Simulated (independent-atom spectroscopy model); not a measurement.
## Microprobe k-ratios of Na₂PdC₂

Material: Na₂PdC₂, density 3.145 g/cm³ (from a DFT-relaxed cell). Simulated microprobe data: single-scattering Monte Carlo (8000 tracks, Dirac elastic cross sections, Joy-Luo stopping), k-ratios against notional pure-element standards, absorption on the way out, no fluorescence or Coster-Kronig feeding. H to Be give no line. Absorption of lines under 1 keV comes from tables that are poor there, so their k-ratios are uncertain by tens of per cent; lines near an edge of the matrix are ill-defined too.

Beam 10 keV at normal incidence, take-off angle 40°.

```
 line  mass share (%)  k-ratio  k / mass fraction  escaping fraction  mean depth (nm)
Na Kα            26.1    0.191               0.73               0.60              290
Pd Lα            60.3    0.514               0.85               0.94              250
 C Kα            13.6    0.114               0.84               0.43              320
```

Run: 0.35 s of CPU time on 1 thread of Intel(R) Xeon(R) Processor @ 2.60GHz (shared host), peak memory 0.87 GiB. The time includes the standards where they had not yet been cached.
